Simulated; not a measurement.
**LiO (Pm-3m): the held moment from field and pressure**

```
CELL_PARAMETERS angstrom
2.53812 0.00000 0.00000
0.00000 2.53812 0.00000
0.00000 0.00000 2.53812
ATOMIC_POSITIONS crystal
Li 0.50000 0.50000 0.50000
O 0.00000 0.00000 0.00000
```

Geometry: a structure from the Materials Project; nothing is relaxed.

Settings: PBE, 11×11×11 k mesh, Fermi–Dirac smearing of 0.05 eV. PAW means the program on its default frozen-core files. Site moments are integrated in spheres about the atoms. Start moments (μB): O2 1.

The free run ends with 1.00 μB per cell. Further runs hold the cell's moment M by two Fermi levels; B is half their difference over μB, positive where the field raises M. Some of them:

```
M (μB/cell)  B (T)  ΔF over the free run (meV/cell)  pressure (GPa)
       0.20   -864                             90.1            -4.2
       0.60  -2207                             53.1            -3.2
       0.80  -2667                             24.6            -2.2
```

Q: Another run of the series gave B (T) = 82167, ΔF over the free run (meV/cell) = 686.7, pressure (GPa) = 7.1. Which moment was held?
A. 1.30
B. 1.15
C. 0.90
D. 0.40

A: B. M (μB/cell) = 1.15.

Q: Another run of the series gave B (T) = 84939, ΔF over the free run (meV/cell) = 1413.5, pressure (GPa) = 13.9. Which moment was held?
A. 0.40
B. 1.30
C. 0.90
D. 1.15

A: B. M (μB/cell) = 1.30.

The whole series:

```tsv
M (μB/cell)	B (T)	ΔF over the free run (meV/cell)	pressure (GPa)
0.20	-864	90.1	-4.2
0.40	-1623	75.4	-3.9
0.60	-2207	53.1	-3.2
0.80	-2667	24.6	-2.2
0.90	-2397	9.5	-1.6
1.15	82167	686.7	7.1
1.30	84939	1413.5	13.9
```

The runs typed with the search for lower states off end where their start leads. None of this fixes the real material's magnetic order: only patterns that fit the cell were computed, at zero temperature, with a functional that can overstate moments.

Time and hardware: 8 timed runs behind this (inputs of 2 atoms) took 1.5 to 2.2 s of wall time each (median 1.7 s), on one thread of Arm Neoverse V1. Launch command: `dft run input.yaml --threads 1 --pin off --max-ram 3072MiB --backend cpu --events-out ev --progress --plain --runs-dir out`. The hosts were shared, and the program was a development build.
